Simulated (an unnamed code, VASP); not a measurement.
**AlAs in VASP and in the unnamed code**

File INCAR:

```
ALGO = Normal ; EDIFF = 1E-7
ENCUT = 520 ; GGA = PE
ISIF = 2 ; ISMEAR = -1
LASPH = True ; LCHARG = False
LREAL = False ; LWAVE = False
NBANDS = 11 ; NELM = 80
PREC = Accurate ; SIGMA = 0.05
```

The input KPOINTS:

```
k-points
0
Gamma
  9 9 9
```

Contents of POSCAR:

```
AlAs
1.0
    0.0000000000      2.6659959549      2.6659959549
    2.6659959549      0.0000000000      2.6659959549
    2.6659959549      2.6659959549      0.0000000000
As Al
1 1
Direct
    0.0000000000      0.0000000000      0.0000000000
    0.5000000000      0.5000000000      0.5000000000
```

Contents of input.yaml:

```yaml
crystal:
  lattice:
    - [0.0, 2.6659959549, 2.6659959549]
    - [2.6659959549, 0.0, 2.6659959549]
    - [2.6659959549, 2.6659959549, 0.0]
  atoms:
    - { symbol: As, position: [0.0, 0.0, 0.0] }
    - { symbol: Al, position: [0.5, 0.5, 0.5] }
hamiltonian:
  xc: pbe
  pseudopotentials: { kind: paw }
kpoints:
  mp_grid: { grid: [9, 9, 9] }
scf:
  occupations: { method: fermi_dirac, width: 0.05 }
output:
  forces: true
  stress: true
  eigenvalues: true
```

Change from the starting cell: volume scaled by 1.02.

Alike in both runs: task single point; functional PBE; k mesh 9 × 9 × 9; occupations fermi-dirac, width 0.05 eV; no spin polarisation.

|  | VASP | unnamed code |
| --- | --- | --- |
| version | VASP 6.6.1 | unnamed code |
| potentials or method | VASP PAW PBE potentials, release 64 (As, Al) | unnamed-code PAW |
| plane-wave cutoff (eV) | 520 | 420 |
| valence electrons in the cell | 8 | 18 |

The unnamed code gave:

```
gap on the k mesh at the Fermi level (eV) : none
pressure (GPa)                            : -1.4
```

Task: Which values does VASP return?

Result: gap on the k mesh at the Fermi level (eV): none; pressure (GPa): -1.2.

A gap of «none» marks a metal or a gap that the smearing closes. The two sets of potentials don't hold the same shells in valence.

Run times:

- unnamed code: 0.73 s of wall time on 2 threads of an Arm Neoverse V1, started by `dft run input.yaml --threads 2 --pin off --max-ram 5120MiB --backend cpu --events-out ev --progress --plain --runs-dir out`.

Each run was timed once on a host shared with other jobs, which can slow it. A time includes anything else that the run computed. The unnamed code was a development build. These times show the scale of the cost.
